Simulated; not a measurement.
Crystal: EuCd2Sb2.

```xyz
5
Lattice="4.7439 0.0000 0.0000 -2.3720 4.1084 0.0000 0.0000 0.0000 7.7045" Properties=species:S:1:pos:R:3 pbc="T T T"
Eu    0.0000    0.0000    0.0000
Sb    0.0000    2.7389    1.8921
Sb    2.3720    1.3695    5.8124
Cd    0.0000    2.7389    4.8900
Cd    2.3720    1.3695    2.8145
```

The cell is a database's computed one.

| Item | Value |
| --- | --- |
| Program | unnamed code |
| Task | relaxation of cell and atoms |
| Functional | LDA |
| Potentials or basis | built-in PAW |
| Cutoff | 420 eV (not typed: the program's choice for these potentials) |
| k mesh | 7 × 7 × 4 |
| Occupations | fermi-dirac, width 0.05 eV |
| Spin | collinear spin, ferromagnetic start |
| Starting moments | [7.0, 0.0, 0.0, 0.0, 0.0] μB |

At the start: volume 30.03 Å³/atom.

How do energy, volume and symmetry change on relaxing?

It ends after 6 steps and the volume is 27.30 Å³/atom (-9.1 %); space group P-3m1 (No. 164, to 0.05 Å); moment 6.96 μB per cell.

The path:
| step | energy change (eV) | largest force (eV/Å) | volume (Å³) |
| --- | --- | --- | --- |
| 1 | 0.0000 | 0.0604 | 150.16 |
| 2 | -0.1655 | 0.2065 | 133.95 |
| 3 | -0.1847 | 0.0691 | 136.91 |
| 4 | -0.1858 | 0.0055 | 136.66 |
| 5 | -0.1859 | 0.0021 | 136.52 |
| 6 | -0.1819 | 0.0021 | 136.52 |

Final structure:
```cif
data_structure
_symmetry_space_group_name_H-M 'P 1'
_symmetry_Int_Tables_number 1
_cell_length_a 4.6403
_cell_length_b 4.6403
_cell_length_c 7.3211
_cell_angle_alpha 90.000
_cell_angle_beta 90.000
_cell_angle_gamma 120.000
_cell_volume 136.52
loop_
_atom_site_label
_atom_site_type_symbol
_atom_site_fract_x
_atom_site_fract_y
_atom_site_fract_z
_atom_site_occupancy
Eu1 Eu 0.00000 0.00000 0.00000 1
Sb1 Sb 0.33333 0.66667 0.23959 1
Sb2 Sb 0.66667 0.33333 0.76041 1
Cd1 Cd 0.33333 0.66667 0.63797 1
Cd2 Cd 0.66667 0.33333 0.36203 1
```

Caveat: the plane-wave basis is chosen anew once the cell has moved, so the energies of steps on either side of that aren't comparable; a cell with one magnetic atom can't hold antiferromagnetic order, which such compounds often take; without U or exact exchange the f levels are misplaced, which can close gaps and shift moments and volumes; the PAW data sets come from PBE, with cores solved anew for the run's functional, which leaves a small shift of forces and pressure.

Cost: the LDA cell relaxation behind this (5 atoms in its input) took 45 s (wall time) on 2 threads of AMD EPYC 9R14 (Zen 4), with a peak memory of 0.78 GiB. Command: `dft run input.yaml --threads 2 --pin off --max-ram 5632MiB --backend cpu --events-out ev --progress --plain --runs-dir out`. The host was shared, so the time is rough. The program was a development build.
